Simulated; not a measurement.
TiPt, DFT, PBEsol, all-electron PAW with datasets made for the crystal, scalar-relativistic, run on 1 thread of Arm Neoverse V2 on a shared host.

The geometry is COD entry 1523470, unchecked; take it as a test cell. The listed cell was then made from it by scaling, straining or moving an atom.

Command: `dft run input.yaml --threads 1 --pin off --max-ram 3072MiB --backend cpu --events-out ev --progress --plain --runs-dir out`

```yaml
crystal:
  lattice:
    - [3.1705765357, 0.0, 0.0]
    - [0.0, 3.1705765357, 0.0]
    - [0.0, 0.0, 3.1705765357]
  atoms:
    - { symbol: Ti, position: [0.5, 0.5, 0.5] }
    - { symbol: Pt, position: [0.0, 0.0, 0.0] }
kpoints:
  mp_grid: { grid: [10, 10, 10] }
scf:
  occupations: { method: fermi_dirac, width: 0.05 }
hamiltonian:
  xc: pbesol
  pseudopotentials: { kind: all_electron, datasets: crystal }
output:
  forces: true
  stress: true
  eigenvalues: true
  efg: { contact_densities: true }
```

Q: How large is the problem that the program sets up?

A: 56 irreducible k-points, 305 plane waves at Γ, 13 bands.

Q: Estimate the wall time and the peak memory.

A: 6.9 s of wall time for 9 SCF iterations, with a peak of 0.48 GiB. Times on shared machines scatter by tens of per cent.

Q: And the same cell and mesh by PAW (frozen-core files), asked for forces, stress, eigenvalues, efg, write_density, write_potential, elf, on the same hardware?

A: 4.2 s, peak memory 0.4 GiB.
